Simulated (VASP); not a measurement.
# ScHO2 (Cm) in VASP: further runs

One crystal, ScHO2, is run at these levels: PBE+D3(BJ); tasks: single point.

Program: VASP 6.6.1. These are calculated values, not measurements. Logs are shortened: lines on timing, memory, paths and dates and some standing lists are left out, and cuts for length are marked.

### Step 1. The cell of the first run

Symmetry: Cm, No. 8, monoclinic system. The conventional cell has a = 5.560 Å, b = 3.210 Å, c = 4.858 Å, α = 90.00°, β = 112.43°, γ = 90.00°. Sc (site symmetry m) is surrounded by 1 O at 1.73 Å. H (site symmetry m) is surrounded by 2 O at 1.21 Å. Around O (site symmetry m) lie 1 H at 1.21 Å. O (site symmetry m) has 1 H at 1.21 Å as nearest neighbours.

The cell comes from a database or a generator and needn't be the stable form of this composition.

### Step 2. Single point, PBE+D3(BJ) (atom 1 (Sc) moved by (-0.225, -0.450) A along y and z)

INCAR

```
SYSTEM = ScHO2
ALGO = Fast
EDIFF = 1E-7
ENCUT = 520
GGA = PE
ISIF = 2
ISMEAR = 0
IVDW = 12
LASPH = .True.
LCHARG = .False.
LREAL = .False.
LWAVE = .False.
NBANDS = 20
NELM = 100
PREC = Accurate
SIGMA = 0.05
```

KPOINTS

```
k-points
0
Gamma
  9 9 9
  0 0 0
```

POSCAR

```
ScHO2
1.0
    1.6051195722      0.9267162171      4.4909599957
   -1.6051195722      0.9267162171      4.4909599957
    0.0000000000     -1.8534324342      4.4909599957
Sc H O
1 1 2
Direct
   -0.0738658933     -0.0738658933      0.0475304932
    0.5000000000      0.5000000000      0.5000000000
    0.5897283850      0.5897283850      0.5897283850
    0.4102716150      0.4102716150      0.4102716150
```

Potentials or basis: VASP PAW PBE potentials, release 64 (Sc_sv, H, O).

Command:

```bash
$ cat potpaw_PBE.64/Sc_sv/POTCAR potpaw_PBE.64/H/POTCAR potpaw_PBE.64/O/POTCAR > POTCAR
$ mpirun -np 1 vasp_std > vasp.out
```

OUTCAR:

```text
SYSTEM = ScHO2
   EDIFF = 1E-7
   ENCUT = 520
   GGA = PE
   ISIF = 2
   ISMEAR = 0
   IVDW = 12
   LASPH = .True.
   LREAL = .False.
   NELM = 100
   PREC = Accurate
 IVDW          = 12

 ion  position               nearest neighbor table
   1  0.926  0.926  0.048-   3 1.73   3 2.06   3 2.06   4 2.30   4 2.30   4 2.56
   2  0.500  0.500  0.500-   3 1.21   4 1.21
   3  0.590  0.590  0.590-   2 1.21   1 1.73   1 2.06   1 2.06
   4  0.410  0.410  0.410-   2 1.21   1 2.30   1 2.30   1 2.56

  LATTYP: Found a trigonal (rhomboedric) cell.
 ALAT       =     4.8583879498
 COS(alpha) =     0.7816966529

  Lattice vectors:

 A1 = (   1.6051195722,   0.9267162171,   4.4909599957)
 A2 = (  -1.6051195722,   0.9267162171,   4.4909599957)
 A3 = (   0.0000000000,  -1.8534324342,   4.4909599957)

Analysis of symmetry for initial positions (statically):
=====================================================================
 Subroutine PRICEL returns:
 Original cell was already a primitive cell.

 Routine SETGRP: Setting up the symmetry group for a
 trigonal (rhombohedral) supercell.

 Subroutine GETGRP returns: Found  2 space group operations
 (whereof  2 operations were pure point group operations)
 out of a pool of 12 trial point group operations.

The static configuration has the point symmetry C_1h.

Analysis of symmetry for dynamics (positions and initial velocities):
=====================================================================
 Subroutine PRICEL returns:
 Original cell was already a primitive cell.

 Routine SETGRP: Setting up the symmetry group for a
 trigonal (rhombohedral) supercell.

 Subroutine GETGRP returns: Found  2 space group operations
 (whereof  2 operations were pure point group operations)
 out of a pool of 12 trial point group operations.

The dynamic configuration has the point symmetry C_1h.

 Subroutine INISYM returns: Found  2 space group operations
 (whereof  2 operations are pure point group operations),
 and found     1 'primitive' translations

----------------------------------------------------------------------------------------

                                     Primitive cell

  volume of cell :      40.0816

  direct lattice vectors                    reciprocal lattice vectors
     1.605119572  0.926716217  4.490959996     0.311503273  0.179846498  0.074223180
    -1.605119572  0.926716217  4.490959996    -0.311503273  0.179846498  0.074223180
     0.000000000 -1.853432434  4.490959996     0.000000000 -0.359692997  0.074223180

  length of vectors
     4.858387950  4.858387950  4.858387950     0.367271197  0.367271197  0.367271197

  position of ions in fractional coordinates (direct lattice)
     0.926134107  0.926134107  0.047530493
     0.500000000  0.500000000  0.500000000
     0.589728385  0.589728385  0.589728385
     0.410271615  0.410271615  0.410271615

  ion indices of the primitive-cell ions
   primitive index   ion index
                 1           1
                 2           2
                 3           3
                 4           4

----------------------------------------------------------------------------------------

 KPOINTS: k-points

Automatic generation of k-mesh.
 Grid dimensions read from file:
 generate k-points for:    9    9    9

 Generating k-lattice:

  Cartesian coordinates                     Fractional coordinates (reciprocal lattice)
     0.034611475  0.019982944  0.008247020     0.111111111  0.000000000  0.000000000
    -0.034611475  0.019982944  0.008247020     0.000000000  0.111111111  0.000000000
     0.000000000 -0.039965889  0.008247020     0.000000000  0.000000000  0.111111111

  Length of vectors
     0.040807911  0.040807911  0.040807911

  Shift w.r.t. Gamma in fractional coordinates (k-lattice)
     0.000000000  0.000000000  0.000000000

 Subroutine IBZKPT returns following result:
 ===========================================

 Found    205 irreducible k-points:

 Following reciprocal coordinates:
            Coordinates               Weight
  0.000000  0.000000  0.000000      1.000000
  0.111111 -0.000000 -0.000000      4.000000
 -0.000000 -0.000000  0.111111      2.000000
  0.222222 -0.000000  0.000000      4.000000
  0.000000  0.000000  0.222222      2.000000
  0.333333  0.000000 -0.000000      4.000000
[... 16 lines left out ...]
  0.111111  0.000000 -0.444444      4.000000
 -0.333333  0.111111  0.000000      4.000000
 [... further k-points ...]
   k-points           NKPTS =    205   k-points in BZ     NKDIM =    205   number of bands    NBANDS=     20
   number of dos      NEDOS =    301   number of ions     NIONS =      4
   total plane-waves  NPLWV =  46656
   dimension x,y,z NGX =    36 NGY =   36 NGZ =   36
   dimension x,y,z NGXF=    72 NGYF=   72 NGZF=   72
   ions per type =               1   1   2
   NGX,Y,Z   is equivalent  to a cutoff of  12.32, 12.32, 12.32 a.u.
   NGXF,Y,Z  is equivalent  to a cutoff of  24.64, 24.64, 24.64 a.u.
 SYSTEM =  ScHO2
   PREC   = accura    normal or accurate (medium, high low for compatibility)
   ISTART =      0    job   : 0-new  1-cont  2-samecut
   ICHARG =      2    charge: 1-file 2-atom 10-const
   ISPIN  =      1    spin polarized calculation?
   LNONCOLLINEAR =      F non collinear calculations
   LSORBIT =      F    spin-orbit coupling
   LASPH  =      T    aspherical Exc in radial PAW
   ENCUT  =  520.0 eV  38.22 Ry    6.18 a.u.   9.03  9.03  9.03*2*pi/ulx,y,z
   NELM   =    100;   NELMIN=  2; NELMDL= -5     # of ELM steps
   EDIFF  = 0.1E-06   stopping-criterion for ELM
   LREAL  =      F    real-space projection
   EDIFFG = 0.1E-05   stopping-criterion for IOM
   NSW    =      0    number of steps for IOM
   IBRION =     -1    ionic relax: 0-MD 1-quasi-New 2-CG
   NFREE  =      0    steps in history (QN), initial steepest desc. (CG)
   ISIF   =      2    stress and relaxation
   ISYM   =      2    0-nonsym 1-usesym 2-fastsym
   POTIM  = 0.5000    time-step for ionic-motion
   TEBEG  =    0.0;   TEEND  =   0.0 temperature during run
   PSTRESS=    0.0 pullay stress
   NELECT =      24.0000    total number of electrons
   NUPDOWN=      -1.0000    fix difference up-down
   EMIN   =  10.00;   EMAX   =-10.00  energy-range for DOS
   EFERMI =   0.00;   METHOD = LEGACY
   ISMEAR =     0;   SIGMA  =   0.05  broadening in eV -4-tet -1-fermi 0-gaus
   EFERMI_NEDOS =   21; number of points for ismear=-14 and -15
   IALGO  =     68    algorithm
   IMIX   =      4    mixing-type and parameters
     AMIX     =   0.40;   BMIX     =  1.00
     AMIX_MAG =   1.60;   BMIX_MAG =  1.00
  volume/ion in A,a.u.               =      10.02        67.62
  Fermi-wavevector in a.u.,A,eV,Ry     =   1.379845  2.607529 25.905124  1.903973
  Thomas-Fermi vector in A             =   2.504777
   LORBIT       =      0    0 simple, 1 ext, 2 COOP (PROOUT), +10 PAW based schemes
   GGA     = PE    functional components
   LHFCALC =     F    Hartree Fock is set to
   AEXX    =    0.0000 exact exchange contribution
   IVDW    =    12    specifies the selected vdW correction
   LEPSILON=     F    determine dielectric tensor
   LRPA    =     F    only Hartree local field effects (RPA)
 non-spin polarized calculation
 RMM-DIIS sequential band-by-band and
 Gauss-broadening in eV      SIGMA  =   0.05
  energy-cutoff  :      520.00
  volume of cell :       40.08
 maximum number of plane-waves:      1091
   NGX = 19   NGY = 19   NGZ = 19

 number of electron      24.0000002 magnetization

 Free energy of the ion-electron system (eV)
  ---------------------------------------------------
  ext. energy  EPLUGINS =         0.00000000
  ---------------------------------------------------
  free energy    TOTEN  =       -27.84941709 eV

  energy without entropy =      -27.84941709  energy(sigma->0) =      -27.84941709

 E-fermi :   3.0785     XC(G=0): -10.2350

 val. band max:        2.7260357135   @ k =   0.4444   0.4444   0.4444
 cond. band min:       5.3113284617   @ k =  -0.4444  -0.4444   0.2222
 fundamental gap:      2.5852927481
 Fermi energy:         3.0785479279

 k-point     1 :       0.0000    0.0000    0.0000
  band No.  band energies     occupation
      1     -45.8565      2.00000
      2     -24.8148      2.00000
      3     -24.4236      2.00000
      4     -24.2664      2.00000
      5     -16.9133      2.00000
      6     -13.3718      2.00000
[... 12 lines left out ...]
     19      13.4921      0.00000
     20      16.1762      0.00000

 k-point     2 :       0.1111   -0.0000   -0.0000
  band No.  band energies     occupation
      1     -45.8482      2.00000
      2     -24.8529      2.00000
      3     -24.4296      2.00000
      4     -24.3214      2.00000
      5     -16.8047      2.00000
      6     -13.3795      2.00000
[... 12 lines left out ...]
     19      13.7944      0.00000
     20      16.2344      0.00000

 k-point     3 :      -0.0000   -0.0000    0.1111
  band No.  band energies     occupation
      1     -45.8471      2.00000
      2     -24.9000      2.00000
      3     -24.4452      2.00000
      4     -24.2837      2.00000
      5     -16.7680      2.00000
      6     -13.3769      2.00000
[... 12 lines left out ...]
     19      13.8030      0.00000
     20      16.2491      0.00000

 k-point     4 :       0.2222   -0.0000    0.0000
  band No.  band energies     occupation
      1     -45.8269      2.00000
      2     -24.9849      2.00000
      3     -24.4651      2.00000
      4     -24.3922      2.00000
      5     -16.5476      2.00000
      6     -13.3947      2.00000
[... 429 lines left out ...]
 k-point    23 :       0.1111    0.0000   -0.4444
  band No.  band energies     occupation
      1     -45.7741      2.00000
      2     -25.6041      2.00000
      3     -24.4530      2.00000
      4     -24.4000      2.00000
      5     -15.8547      2.00000
      6     -13.3601      2.00000
[... 12 lines left out ...]
     19      13.1845      0.00000
     20      16.0120      0.00000

 k-point    24 :      -0.3333    0.1111    0.0000
  band No.  band energies     occupation
      1     -45.7908      2.00000
      2     -25.2108      2.00000
      3     -24.6207      2.00000
      4     -24.3799      2.00000
      5     -16.1955      2.00000
      6     -13.3575      2.00000
[... 12 lines left out ...]
     19      13.7235      0.00000
     20      16.1541      0.00000

 [... further k-points ...]

------------------------ aborting loop because EDIFF is reached ----------------------------------------

 Edisp (eV)   -0.66562

 E8    (eV) :    -0.2521

  FORCE on cell =-STRESS in cart. coord.  units (eV):
  Direction    XX          YY          ZZ          XY          YZ          ZX
  --------------------------------------------------------------------------------------
  -------------------------------------------------------------------------------------
  Total       1.40074    11.18117    -2.26871     0.00000     3.46522     0.00000
  in kB      55.99160   446.94432   -90.68708     0.00000   138.51496     0.00000
  external pressure =      137.42 kB  Pullay stress =        0.00 kB

 VOLUME and BASIS-vectors are now :
 -----------------------------------------------------------------------------
  energy-cutoff  :      520.00
  volume of cell :       40.08
      direct lattice vectors                 reciprocal lattice vectors
     1.605119572  0.926716217  4.490959996     0.311503273  0.179846498  0.074223180
    -1.605119572  0.926716217  4.490959996    -0.311503273  0.179846498  0.074223180
     0.000000000 -1.853432434  4.490959996     0.000000000 -0.359692997  0.074223180

 POSITION                                       TOTAL-FORCE (eV/Angst)
 -----------------------------------------------------------------------------------
      0.00000      1.62843      8.53192         0.000000      5.233574      6.792879
      0.00000      0.00000      6.73644         0.000000     -0.044898     -3.302425
      0.00000      0.00000      7.94534         0.000000     -5.305274     -2.570983
      0.00000      0.00000      5.52754         0.000000      0.116597     -0.919472
 -----------------------------------------------------------------------------------
    total drift:                               -0.000000     -0.000274      0.000883

  FREE ENERGIE OF THE ION-ELECTRON SYSTEM (eV)
  ---------------------------------------------------
  free  energy   TOTEN  =       -28.5150387357 eV

  energy  without entropy=      -28.5150387357  energy(sigma->0) =      -28.51503874
```

It took 3 min on 1 thread of Intel Xeon Platinum 8488C (Sapphire Rapids), shared host; peak memory 0.33 GiB.

Results:

```yaml
Free_energy: -28.5150 eV
Pressure: 13.7 GPa
Largest_force: 8.575 eV/Å
Band_gap_on_the_k_mesh: 2.59 eV, indirect (least direct gap 3.44 eV)
Dispersion_energy_per_atom: -0.166 eV
```

Forces on the atoms (eV/Å):
```
Sc   0.000  5.234  6.793
H    0.000 -0.045 -3.302
O    0.000 -5.305 -2.571
O    0.000  0.117 -0.919
```

Levels at points of the mesh, in eV from the valence-band top:
```tsv
k point	band 10	band 11	band 12	band 13	band 14	band 15
(0.00, 0.00, 0.00)	-1.50	-0.56	-0.18	3.39	3.87	4.17
```

Caveat: an odd mesh through Γ misses points on the zone boundary, where band edges often lie; forces of over 1 eV/Å show positions far from the minimum, so gaps and moduli don't describe the material at rest.

### Step 3. Single point, PBE+D3(BJ) (atom 1 (Sc) moved by (-0.450, +0.450) A along y and z)

INCAR

```
PREC = Accurate
ENCUT = 520
EDIFF = 1E-6
ISMEAR = 0
SIGMA = 0.05
LREAL = F
LASPH = T
NELM = 100
ALGO = Fast
ISIF = 2
LWAVE = F
LCHARG = F
GGA = PE
IVDW = 12
NBANDS = 20
```

KPOINTS

```
Automatic mesh
0
Gamma
  9 9 9
```

POSCAR: that of step 2 with these lines changed.

```diff
@@ -8,3 +8,3 @@
 Direct
-   -0.0738658933     -0.0738658933      0.0475304932
+   -0.0475304932     -0.0475304932      0.1952622797
     0.5000000000      0.5000000000      0.5000000000
```

Potentials or basis: VASP PAW PBE potentials, release 64 (Sc_sv, H, O).

Command:

```bash
$ cat potpaw_PBE.64/Sc_sv/POTCAR potpaw_PBE.64/H/POTCAR potpaw_PBE.64/O/POTCAR > POTCAR
$ mpirun -np 1 vasp_std > vasp.out
```

It took 2.8 min on 1 thread of Intel Xeon Platinum 8488C (Sapphire Rapids), shared host; peak memory 0.33 GiB.

Results (log left out):

* Free energy: -27.9466 eV
* Pressure: 23.2 GPa
* Largest force: 8.645 eV/Å
* Band gap on the k mesh: 3.04 eV, indirect (least direct gap 3.41 eV)
* Dispersion energy per atom: -0.166 eV

Forces in eV/Å, atoms in the order of the input:
```
Sc   0.000  3.987 -7.671
H    0.000 -0.132  3.078
O    0.000 -0.089  0.596
O    0.000 -3.766  3.997
```

Stress tensor (GPa, compression positive):
```
67.78  0.00  0.00
 0.00  4.66 -8.36
 0.00 -8.36 -2.88
```

Levels at points of the mesh, in eV from the valence-band top:
| k point | band 10 | band 11 | band 12 | band 13 | band 14 | band 15 |
| --- | --- | --- | --- | --- | --- | --- |
| (0.00, 0.00, 0.00) | -1.62 | -0.35 | -0.19 | 3.91 | 4.04 | 4.18 |

Caveat: so large a pressure means that the cell lies far from this level's equilibrium, or that cutoff or potentials fall short; an odd mesh through Γ misses points on the zone boundary, where band edges often lie; forces of over 1 eV/Å show positions far from the minimum, so gaps and moduli don't describe the material at rest.

### Step 4. Single point, PBE+D3(BJ) (atom 1 (Sc) moved by (-0.225, -0.225) A along y and z)

INCAR is that of step 3.

KPOINTS

```
regular mesh
0
Gamma
  9 9 9
```

POSCAR: that of step 3 with these lines changed.

```diff
@@ -8,3 +8,3 @@
 Direct
-   -0.0475304932     -0.0475304932      0.1952622797
+   -0.0571656777     -0.0571656777      0.0642307087
     0.5000000000      0.5000000000      0.5000000000
```

Command:

```bash
$ cat potpaw_PBE.64/Sc_sv/POTCAR potpaw_PBE.64/H/POTCAR potpaw_PBE.64/O/POTCAR > POTCAR
$ mpirun -np 1 vasp_std > vasp.out
```

Run time: 2.9 min. Hardware: 1 thread of Intel Xeon Platinum 8488C (Sapphire Rapids), shared host; peak memory 0.33 GiB.

The run converged. Its results:

```yaml
Free_energy: -29.7710 eV
Pressure: 7.4 GPa
Largest_force: 5.143 eV/Å
Band_gap_on_the_k_mesh: 3.64 eV, indirect (least direct gap 4.50 eV)
Dispersion_energy_per_atom: -0.167 eV
```

Forces on the atoms (eV/Å):
```
Sc   0.000  3.129  4.081
H    0.000 -0.053 -1.808
O    0.000 -3.018 -1.772
O    0.000 -0.059 -0.501
```

Stress tensor (GPa, compression positive):
```
-0.02  0.00  0.00
 0.00 21.39 10.09
 0.00 10.09  0.77
```

Levels at points of the mesh, in eV from the valence-band top:
```
           k point  band 9  band 10  band 11  band 12  band 13  band 14  band 15  band 16
(0.00, 0.00, 0.00)   -3.33    -0.80    -0.66    -0.19     4.41     4.80     5.02     5.69
```

Caveat: an odd mesh through Γ misses points on the zone boundary, where band edges often lie; forces of over 1 eV/Å show positions far from the minimum, so gaps and moduli don't describe the material at rest.

### Step 5. Summary

```tsv
cell	further INCAR settings	gap on the mesh (eV)	pressure (GPa)	largest force (eV/Å)
atom 1 (Sc) moved by (-0.225, -0.450) A along y and z	ALGO = Fast; EDIFF = 1e-07; NBANDS = 20	2.59	13.7	8.58
atom 1 (Sc) moved by (-0.450, +0.450) A along y and z	ALGO = Fast; EDIFF = 1e-06; NBANDS = 20	3.04	23.2	8.65
atom 1 (Sc) moved by (-0.225, -0.225) A along y and z	ALGO = Fast; EDIFF = 1e-06; NBANDS = 20	3.64	7.4	5.14
```

Alike in all rows: task single point; level PBE+D3(BJ); potentials or basis VASP PAW PBE potentials, release 64 (Sc_sv, H, O); no spin polarisation; k mesh 9 × 9 × 9; cutoff (eV) 520; smearing gaussian 0.05 eV.

Caveats: an odd mesh through Γ misses points on the zone boundary, where band edges often lie; forces of over 1 eV/Å show positions far from the minimum, so gaps and moduli don't describe the material at rest; so large a pressure means that the cell lies far from this level's equilibrium, or that cutoff or potentials fall short (some runs).

Total energies depend on the potentials used, so only differences within one code and one set of settings carry meaning.
